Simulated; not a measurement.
## NaCl: levels along high-symmetry lines

```
Na Cl
1.0
     0.00000    2.83175    2.83175
     2.83175    0.00000    2.83175
     2.83175    2.83175    0.00000
Na Cl
1 1
Direct
  0.00000 0.00000 0.00000
  0.50000 0.50000 0.50000
```

Atoms are numbered in the order listed.

The geometry is COD entry 4320809, unchecked; take it as a test cell. It was measured hot, at 423 K.

Computed with an electronic-structure code, DFT, r2SCAN, all-electron LAPW, scalar-relativistic.

Sampling and basis: a Γ-centred 8×8×8 k mesh, Fermi–Dirac smearing of 0.03 eV, basis error target 0.5 meV/atom, no spin polarisation.

Points in fractions of the reciprocal vectors of this cell: Γ (0, 0, 0), X (0.5, 0, 0.5), U (0.625, 0.25, 0.625), K (0.375, 0.375, 0.75), L (0.5, 0.5, 0.5), W (0.5, 0.25, 0.75). The path joins them by straight lines in the order Γ–X–U–K–Γ–L–W–X; legs that retrace an earlier one aren't tabulated. Energies are in eV from the top of the valence band.

**Question.** Is there a gap, and where are the band edges?

**Answer.** 5.84 eV, direct at Γ.

**Question.** List the levels between -14 and 8 eV at the symmetry points.

**Answer.** 
Γ: -13.19, 0.00 (×3), 5.84
X: -12.82, -1.65, -0.60 (×2)
U: -12.81, -1.40, -1.10, -0.49
K: -12.81, -1.40, -1.10, -0.49
L: -12.87, -1.89, -0.26 (×2), 7.90
W: -12.80, -1.18 (×2), -0.74

Kohn–Sham gaps of semilocal functionals usually fall short of measured ones.

Cost: the run behind this (2 atoms in its input) took 7.3 s of wall time on one thread (processor not recorded). The program was a development build.
